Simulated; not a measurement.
## ZrO₂: moving Zr off its site

ZrO₂, P4_2/nmc, a = 3.596 Å, c = 5.177 Å (as given, not relaxed at this level: 1.5 GPa, forces to 0.06 eV/Å). This isn't the usual stable structure of the compound. The program: r2SCAN, PAW, 500 eV, Γ-centred 6×6×6 mesh on 6 atoms, Gaussian smearing 0.05 eV; no spin polarisation.

```yaml
crystal:
  lattice:
    - [3.59610, 0.00000, 0.00000]
    - [0.00000, 3.59610, 0.00000]
    - [0.00000, 0.00000, 5.17700]
  atoms:
    - { symbol: Zr, position: [0.00000, 0.00000, 0.00000] }
    - { symbol: Zr, position: [0.50000, 0.50000, 0.50000] }
    - { symbol: O, position: [0.00000, 0.50000, 0.20300] }
    - { symbol: O, position: [0.00000, 0.50000, 0.70300] }
    - { symbol: O, position: [0.50000, 0.00000, 0.29700] }
    - { symbol: O, position: [0.50000, 0.00000, 0.79700] }
```

Atom 1 (Zr) moves by x along the unit vector (0.707, 0.707, 0.000), with its periodic images; all else is held. y is the free energy of the cell over the start, F the force along the path summed over the moved atoms. Symmetry makes y even in x.

| x (Å) | y (meV) | F (eV/Å) |
| --- | --- | --- |
| -0.1000 | ? | ? |
| -0.0333 | 4.72 | 0.28 |
| 0.0000 | 0.00 | 0.00 |
| 0.0167 | 1.18 | -0.14 |
| 0.0500 | 10.67 | -0.43 |
| 0.0667 | 19.08 | -0.58 |
| 0.0833 | 29.95 | -0.73 |

**Question.** Fit y = c2 x² + c4 x⁴ to the energies of the other rows, give the force constant, and predict energy and force of the missing row.

**Answer.** Least squares on the rows shown. y = 4240.8 x² + 10857 x⁴. The force constant is 2 c2 = 8.48 eV/Å² (for all images moving together, not for a lone atom). The force −dy/dx at the missing row is 0.89 eV/Å (computed 0.89). At x = -0.1000 the fit asked for gives 43.49 meV. The run gave 43.49 meV, the same to the digits shown. The form still works here, 20 % of the fitted range beyond its end.

Cost: 7 of the runs behind this (r2SCAN single point; inputs of 6 atoms) took 3.9 to 10 s of wall time each (median 4.5 s), on 2 threads of AMD EPYC 9R45 (Zen 5) or Intel Xeon at 2.5 GHz (Skylake/Cascade Lake). Launch command: `dft run input.yaml --threads 2 --pin off --max-ram 5120MiB --backend cpu --events-out ev --progress --plain --runs-dir out`. The hosts were shared with other jobs. The program was a development build.
